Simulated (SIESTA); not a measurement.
# NbRu (C2/m) in SIESTA: a series of runs, part 2 of 2

SIESTA 5.4.2. The steps go on from the part before.

**3. Single point, LDA, 15.19 Å³/atom**

NbRu.fdf reads:

```
SystemName                      NbRu
SystemLabel                     NbRu
NumberOfSpecies                 2
NumberOfAtoms                   2
%block ChemicalSpeciesLabel
  1  44 Ru
  2  41 Nb
%endblock ChemicalSpeciesLabel

LatticeConstant                 1.0 Ang
%block LatticeVectors
     2.2813906618    -1.6037049082     0.0000000000
     2.2813906618     1.6037049082     0.0000000000
    -0.0141908419     0.0000000000     4.1505915866
%endblock LatticeVectors
AtomicCoordinatesFormat         Fractional
%block AtomicCoordinatesAndAtomicSpecies
     0.5000000000     0.5000000000     0.5000000000  1  Ru
     0.0000000000     0.0000000000     0.0000000000  2  Nb
%endblock AtomicCoordinatesAndAtomicSpecies

%block kgrid.MonkhorstPack
   10   0   0  0.0
    0  10   0  0.0
    0   0   6  0.0
%endblock kgrid.MonkhorstPack
XC.Functional                   LDA
XC.Authors                      PW92
PAO.BasisSize                   DZP
PAO.EnergyShift                 0.003 Ry
Mesh.Cutoff                     800 Ry
OccupationFunction              FD
ElectronicTemperature           0.05 eV
MaxSCFIterations                120
SCF.MustConverge                false
SCF.Mixer.Method                Pulay
SCF.Mixer.Weight                0.25
SCF.Mixer.History               8
SCF.DM.Tolerance                5.0e-05
SCF.H.Tolerance                 1.0e-03 eV
WriteForces                     true
Charge.Mulliken                 end
%block PAO.Basis
  Ru 5
  n=4 0 2
    3.003 0.000
  n=5 0 2
    8.463 0.000
  n=4 1 2
    3.442 0.000
  n=5 1 1
    8.463
  n=4 2 2
    5.937 0.000
  Nb 5
  n=4 0 2
    3.366 0.000
  n=5 0 2
    9.041 0.000
  n=4 1 2
    3.905 0.000
  n=5 1 1
    9.041
  n=4 2 2
    7.312 0.000
%endblock PAO.Basis
```

Potentials or basis: PseudoDojo 0.4 standard (LDA files), DZP (energy shift 0.003 Ry; two zetas on semicore shells).

On the command line:

```sh
siesta NbRu.fdf > NbRu.out 2>&1
```

Run time: 96 s. Hardware: 1 thread of Intel Xeon Platinum 8488C (Sapphire Rapids), shared host; peak memory 0.4 GiB.

The run converged. Its results:

```yaml
Free_energy: -4447.9350 eV
Pressure: 2.7 GPa
Band_gap_on_the_k_mesh: none (metal or under the smearing width)
```

Caveat: the basis of atomic orbitals isn't converged, which shifts pressures, moduli and gaps.

**4. Single point, LDA, 15.51 Å³/atom**

Changes to NbRu.fdf since step 3:

```diff
@@ -11,5 +11,5 @@
 %block LatticeVectors
-     2.2813906618    -1.6037049082     0.0000000000
-     2.2813906618     1.6037049082     0.0000000000
-    -0.0141908419     0.0000000000     4.1505915866
+     2.2974573226    -1.6149989769     0.0000000000
+     2.2974573226     1.6149989769     0.0000000000
+    -0.0142907807     0.0000000000     4.1798220679
 %endblock LatticeVectors
```

On the command line:

```sh
siesta NbRu.fdf > NbRu.out 2>&1
```

Wall time 93 s (1 thread of Intel Xeon Platinum 8488C (Sapphire Rapids), shared host); peak memory 0.4 GiB.

It converged, with:

```
Free energy            : -4447.9344 eV
Pressure               : -2.8 GPa
Band gap on the k mesh : none (metal or under the smearing width)
```

Caveat: the basis of atomic orbitals isn't converged, which shifts pressures, moduli and gaps.

**5. Single point, LDA, 15.83 Å³/atom**

Changes to NbRu.fdf since step 4:

```diff
@@ -11,5 +11,5 @@
 %block LatticeVectors
-     2.2974573226    -1.6149989769     0.0000000000
-     2.2974573226     1.6149989769     0.0000000000
-    -0.0142907807     0.0000000000     4.1798220679
+     2.3133023565    -1.6261372528     0.0000000000
+     2.3133023565     1.6261372528     0.0000000000
+    -0.0143893409     0.0000000000     4.2086493379
 %endblock LatticeVectors
```

On the command line:

```sh
siesta NbRu.fdf > NbRu.out 2>&1
```

Wall time 90 s (1 thread of Intel Xeon Platinum 8488C (Sapphire Rapids), shared host); peak memory 0.39 GiB.

The run converged. Its results:

- Free energy: -4447.9128 eV
- Pressure: -7.8 GPa
- Band gap on the k mesh: none (metal or under the smearing width)

Caveat: the basis of atomic orbitals isn't converged, which shifts pressures, moduli and gaps.

**6. Single point, LDA, 16.15 Å³/atom**

Changes to NbRu.fdf since step 5:

```diff
@@ -11,5 +11,5 @@
 %block LatticeVectors
-     2.3133023565    -1.6261372528     0.0000000000
-     2.3133023565     1.6261372528     0.0000000000
-    -0.0143893409     0.0000000000     4.2086493379
+     2.3289332520    -1.6371250000     0.0000000000
+     2.3289332520     1.6371250000     0.0000000000
+    -0.0144865691     0.0000000000     4.2370870204
 %endblock LatticeVectors
```

Potentials or basis: PseudoDojo 0.4 standard (LDA files), DZP (energy shift 0.003 Ry; two zetas on semicore shells).

On the command line:

```sh
siesta < NbRu.fdf > NbRu.out 2>&1
```

Wall time 94 s (1 thread of Intel Xeon Platinum 8488C (Sapphire Rapids), shared host); peak memory 0.41 GiB.

The run converged. Its results:

```yaml
Free_energy: -4447.8723 eV
Pressure: -12.2 GPa
Band_gap_on_the_k_mesh: none (metal or under the smearing width)
```

Caveat: the basis of atomic orbitals isn't converged, which shifts pressures, moduli and gaps.

**7. Single point, LDA, 16.48 Å³/atom**

Changes to NbRu.fdf since step 6:

```diff
@@ -11,5 +11,5 @@
 %block LatticeVectors
-     2.3289332520    -1.6371250000     0.0000000000
-     2.3289332520     1.6371250000     0.0000000000
-    -0.0144865691     0.0000000000     4.2370870204
+     2.3443571005    -1.6479672034     0.0000000000
+     2.3443571005     1.6479672034     0.0000000000
+    -0.0145825094     0.0000000000     4.2651480171
 %endblock LatticeVectors
```

On the command line:

```sh
siesta NbRu.fdf > NbRu.out 2>&1
```

It took 97 s on 1 thread of Intel Xeon Platinum 8488C (Sapphire Rapids), shared host; peak memory 0.4 GiB.

Results (log left out):

| Item | Value |
| --- | --- |
| Free energy | -4447.8149 eV |
| Pressure | -16.1 GPa |
| Band gap on the k mesh | none (metal or under the smearing width) |

Caveat: the basis of atomic orbitals isn't converged, which shifts pressures, moduli and gaps.

**8. Single point, LDA, 16.80 Å³/atom**

Changes to NbRu.fdf since step 7:

```diff
@@ -11,5 +11,5 @@
 %block LatticeVectors
-     2.3443571005    -1.6479672034     0.0000000000
-     2.3443571005     1.6479672034     0.0000000000
-    -0.0145825094     0.0000000000     4.2651480171
+     2.3595806251    -1.6586685890     0.0000000000
+     2.3595806251     1.6586685890     0.0000000000
+    -0.0146772037     0.0000000000     4.2928445595
 %endblock LatticeVectors
```

On the command line:

```sh
siesta NbRu.fdf > NbRu.out 2>&1
```

Wall time 94 s (1 thread of Intel Xeon Platinum 8488C (Sapphire Rapids), shared host); peak memory 0.4 GiB.

Results (log left out):

```
Free energy            : -4447.7427 eV
Pressure               : -19.6 GPa
Band gap on the k mesh : none (metal or under the smearing width)
```

Caveat: the basis of atomic orbitals isn't converged, which shifts pressures, moduli and gaps.

**9. Single point, LDA, 17.12 Å³/atom**

Changes to NbRu.fdf since step 8:

```diff
@@ -11,5 +11,5 @@
 %block LatticeVectors
-     2.3595806251    -1.6586685890     0.0000000000
-     2.3595806251     1.6586685890     0.0000000000
-    -0.0146772037     0.0000000000     4.2928445595
+     2.3746102063    -1.6692336419     0.0000000000
+     2.3746102063     1.6692336419     0.0000000000
+    -0.0147706916     0.0000000000     4.3201882557
 %endblock LatticeVectors
```

Potentials or basis: PseudoDojo 0.4 standard (LDA files), DZP (energy shift 0.003 Ry; two zetas on semicore shells).

On the command line:

```sh
siesta NbRu.fdf > NbRu.out 2>&1
```

It took 92 s on 1 thread of Intel Xeon Platinum 8488C (Sapphire Rapids), shared host; peak memory 0.4 GiB.

Results (log left out):

| Item | Value |
| --- | --- |
| Free energy | -4447.6572 eV |
| Pressure | -22.7 GPa |
| Band gap on the k mesh | none (metal or under the smearing width) |

Caveat: the basis of atomic orbitals isn't converged, which shifts pressures, moduli and gaps.

**10. Equation of state, LDA**

No new run: the results of the series are fitted here.

Results:

```
Equilibrium volume                        : 15.34 Å³/atom
Bulk modulus at fixed shape and positions : 265 GPa
Pressure derivative of the bulk modulus   : 4.5
```

Energy against volume, from the lowest point:
```tsv
volume (Å³/atom)	energy (meV/atom)
15.186	0.00
15.509	0.27
15.832	11.10
16.155	31.36
16.478	60.02
16.801	96.13
17.124	138.88
```

Caveat: the cell was scaled at fixed shape and fractional positions, which overstates the stiffness of a crystal with free parameters, most of all of layers and chains; the basis of atomic orbitals isn't converged, which shifts pressures, moduli and gaps.
